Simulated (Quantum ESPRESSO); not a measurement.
A calculation with Quantum ESPRESSO 7.5 of SnSeS (ASE script, structure from a P1 CIF):

Contents of run.py:

```python
import numpy as np
from ase.calculators.espresso import Espresso, EspressoProfile
from ase.io import read

atoms = read('SnSeS.cif')

input_data = {
    'control': {'calculation': 'scf', 'prefix': 'pwscf', 'outdir': './tmp', 'tprnfor': True, 'tstress': True, 'disk_io': 'nowf'},
    'system': {'ecutwfc': 68.0, 'ecutrho': 544.0, 'nbnd': 20, 'occupations': 'smearing', 'smearing': 'fd', 'degauss': 0.00367493},
    'electrons': {'conv_thr': 6e-10, 'electron_maxstep': 120, 'mixing_beta': 0.5},
}
pseudopotentials = {'S': 's_pbesol_v1.4.uspp.F.UPF', 'Se': 'se_pbesol_v1.uspp.F.UPF', 'Sn': 'sn_pbesol_v1.4.uspp.F.UPF'}
profile = EspressoProfile(command='mpirun -n 2 pw.x -nk 2', pseudo_dir='pseudo')
dft = Espresso(profile=profile, input_data=input_data, pseudopotentials=pseudopotentials, kpts=(8, 8, 4), koffset=(0, 0, 0))
atoms.calc = dft

print(f'energy {atoms.get_potential_energy():.8f} eV')
print('forces (eV/A)')
print(np.round(atoms.get_forces(), 6))
print('stress (eV/A^3, Voigt)')
print(np.round(atoms.get_stress(), 8))
print(f'Fermi level {dft.get_fermi_level():.4f} eV')
```

File SnSeS.cif:

```cif
data_SnSeS
_cell_length_a 3.76020271
_cell_length_b 3.76020271
_cell_length_c 6.36402501
_cell_angle_alpha 90.00000000
_cell_angle_beta 90.00000000
_cell_angle_gamma 120.00000000
_space_group_name_H-M_alt 'P1'
_space_group_name_Hall 'P 1'
_space_group_IT_number 1
loop_
_space_group_symop_operation_xyz
'x,y,z'
loop_
_atom_site_label
_atom_site_type_symbol
_atom_site_symmetry_multiplicity
_atom_site_Wyckoff_symbol
_atom_site_fract_x
_atom_site_fract_y
_atom_site_fract_z
_atom_site_occupancy
Sn1 Sn 1 a 0.3333333333 0.6666666667 0.0076460600 1
Se1 Se 1 a 0.0000000000 0.0000000000 0.7577104000 1
S1 S 1 a 0.6666666667 0.3333333333 0.2346445400 1
```

Potentials or basis: GBRV 1.5 PBEsol.

Launch:

```bash
$ OMP_NUM_THREADS=1 python run.py
```

The cell comes from a database or a generator and needn't be the stable form of this composition.

Task: Write the same calculation in another form: native input, structure typed inline.

Result: As run:

File pw.in:

```
&CONTROL
  calculation = 'scf'
  prefix = 'pwscf'
  outdir = './tmp'
  pseudo_dir = './pseudo'
  tprnfor = .true.
  tstress = .true.
  disk_io = 'low'
/
&SYSTEM
  ibrav = 0
  celldm(1) = 8
  nat = 3
  ntyp = 3
  ecutwfc = 68
  ecutrho = 544
  nbnd = 20
  occupations = 'smearing'
  smearing = 'fd'
  degauss = 0.00367493
/
&ELECTRONS
  conv_thr = 6d-10
  electron_maxstep = 120
  mixing_beta = 0.5
/
ATOMIC_SPECIES
Sn   118.7100 sn_pbesol_v1.4.uspp.F.UPF
Se    78.9710 se_pbesol_v1.uspp.F.UPF
S     32.0600 s_pbesol_v1.4.uspp.F.UPF
CELL_PARAMETERS alat
  0.8882191618720   0.0000000000000   0.0000000000000
 -0.4441095809360   0.7692203583000   0.0000000000000
  0.0000000000000   0.0000000000000   1.5032830398961
ATOMIC_POSITIONS crystal
Sn     0.3333333333    0.6666666667    0.0076460600
Se     0.0000000000    0.0000000000    0.7577104000
S      0.6666666667    0.3333333333    0.2346445400
K_POINTS automatic
8 8 4 0 0 0
```

The input pp_density.in:

```
&INPUTPP
  prefix = 'pwscf'
  outdir = './tmp'
  filplot = 'density.dat'
  plot_num = 0
/
&PLOT
  nfile = 1
  filepp(1) = 'density.dat'
  iflag = 3
  output_format = 6
  fileout = 'density.cube'
/
```

pp_potential.in

```
&INPUTPP
  prefix = 'pwscf'
  outdir = './tmp'
  filplot = 'potential.dat'
  plot_num = 11
/
&PLOT
  nfile = 1
  filepp(1) = 'potential.dat'
  iflag = 3
  output_format = 6
  fileout = 'potential.cube'
/
```

Potentials or basis: GBRV 1.5 PBEsol.

Launch:

```console
$ OMP_NUM_THREADS=1 mpirun -n 2 pw.x -nk 2 -in pw.in > pw.out
$ OMP_NUM_THREADS=1 mpirun -n 1 pp.x -in pp_density.in > pp_density.out
$ OMP_NUM_THREADS=1 mpirun -n 1 pp.x -in pp_potential.in > pp_potential.out
```

Both were run:

|  | ASE script, structure from a P1 CIF | native input, structure typed inline |
| --- | --- | --- |
| Pressure | -0.8 GPa | -0.8 GPa |
| Largest force | 0.053 eV/Å | 0.054 eV/Å |
| Band gap on the k mesh | 0.92 eV, indirect (least direct gap 1.31 eV) | 0.92 eV, indirect (least direct gap 1.31 eV) |

Keys that steer only the numerical path or the files written may differ.

Caveat: spin-orbit coupling is left out, which moves the levels of the heavy elements; this functional lacks dispersion, which binds the layers, so the pressure and a relaxed spacing across them are unreliable.

Of two timed runs behind this (PBEsol single point; inputs of 3 atoms), the shorter took 49 s of wall time and the longer 53 s, on 2 MPI ranks of Arm Neoverse V1. The hosts were shared with other jobs, which can slow a run.
